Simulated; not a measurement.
Clean, relaxed (010) surface of ZrSi, space group Cmcm (No. 63) (top face towards +c; atoms held fixed, by place in the list: 1, 2, 3, 4, 5, 6, 7, 8, 9, 10, 11, 12, 13, 14, 15, 16):

```yaml
crystal:
  lattice:
    - [7.46154, 0.00000, 0.00000]
    - [0.00000, 7.44505, 0.00000]
    - [0.00000, 0.00000, 24.80206]
  atoms:
    - { symbol: Zr, position: [0.37500, 0.50000, 0.34271] }
    - { symbol: Zr, position: [0.37500, 0.00000, 0.34271] }
    - { symbol: Zr, position: [0.87500, 0.50000, 0.34271] }
    - { symbol: Zr, position: [0.87500, 0.00000, 0.34271] }
    - { symbol: Si, position: [0.12500, 0.25000, 0.36945] }
    - { symbol: Si, position: [0.12500, 0.75000, 0.36945] }
    - { symbol: Si, position: [0.62500, 0.25000, 0.36945] }
    - { symbol: Si, position: [0.62500, 0.75000, 0.36945] }
    - { symbol: Si, position: [0.37500, 0.75000, 0.43176] }
    - { symbol: Si, position: [0.37500, 0.25000, 0.43176] }
    - { symbol: Si, position: [0.87500, 0.75000, 0.43176] }
    - { symbol: Si, position: [0.87500, 0.25000, 0.43176] }
    - { symbol: Zr, position: [0.12500, 0.50000, 0.45849] }
    - { symbol: Zr, position: [0.12500, 0.00000, 0.45849] }
    - { symbol: Zr, position: [0.62500, 0.50000, 0.45849] }
    - { symbol: Zr, position: [0.62500, 0.00000, 0.45849] }
    - { symbol: Zr, position: [0.37500, 0.75000, 0.54296] }
    - { symbol: Zr, position: [0.37500, 0.25000, 0.54296] }
    - { symbol: Zr, position: [0.87500, 0.75000, 0.54296] }
    - { symbol: Zr, position: [0.87500, 0.25000, 0.54296] }
    - { symbol: Si, position: [0.12500, 0.50000, 0.56897] }
    - { symbol: Si, position: [0.12500, 0.00000, 0.56897] }
    - { symbol: Si, position: [0.62500, 0.50000, 0.56897] }
    - { symbol: Si, position: [0.62500, 0.00000, 0.56897] }
    - { symbol: Si, position: [0.37500, 0.00000, 0.64082] }
    - { symbol: Si, position: [0.37500, 0.50000, 0.64082] }
    - { symbol: Si, position: [0.87500, 0.00000, 0.64082] }
    - { symbol: Si, position: [0.87500, 0.50000, 0.64082] }
    - { symbol: Zr, position: [0.12500, 0.75000, 0.65163] }
    - { symbol: Zr, position: [0.12500, 0.25000, 0.65163] }
    - { symbol: Zr, position: [0.62500, 0.75000, 0.65163] }
    - { symbol: Zr, position: [0.62500, 0.25000, 0.65163] }
```

Level of theory: DFT PBE+D3(BJ), scalar-relativistic, plane waves, PAW. Cutoff 420 eV; k points 4×4×1 on the computed 32-atom cell (Γ-centred); Gaussian smearing, width 0.10 eV; no spin polarisation. A dipole correction removes the field between periodic images along c.

E_ads counts from the clean slab and the free adsorbate (spin-polarised where it has unpaired electrons); negative means bound. With the adsorbate the cell is lengthened along c to keep the vacuum.

Q: N₂ is put on the top face (one adsorbate per 55.6 Å²) at each of these sites and relaxed. Order them from strongest to weakest binding.
A. hollow (Si-Si) at (0.87, 0.75)
B. top (Zr) at (0.62, 0.25)

A: B (-0.97 eV), A (-0.34 eV).

Each end is the local minimum or symmetric point that its start leads to. The slab is only 7.8 Å thick, so the energies aren't converged with thickness.

Wall times, where recorded: PBE+D3(BJ) cell relaxation (4 atoms), 51 s on 4 threads; PBE+D3(BJ) relaxation (4 runs, 2 to 34 atoms), 28 s to 13 min each on 1 to 4 threads. They ran on Arm Neoverse V1 (where recorded). Launch command of the longest: `dft run input.yaml --threads 4 --pin off --max-ram 10240MiB --backend cpu --events-out ev --progress --plain --runs-dir out`. Each time covers all that its run computed. Some hosts were shared with other jobs. The program was a development build.
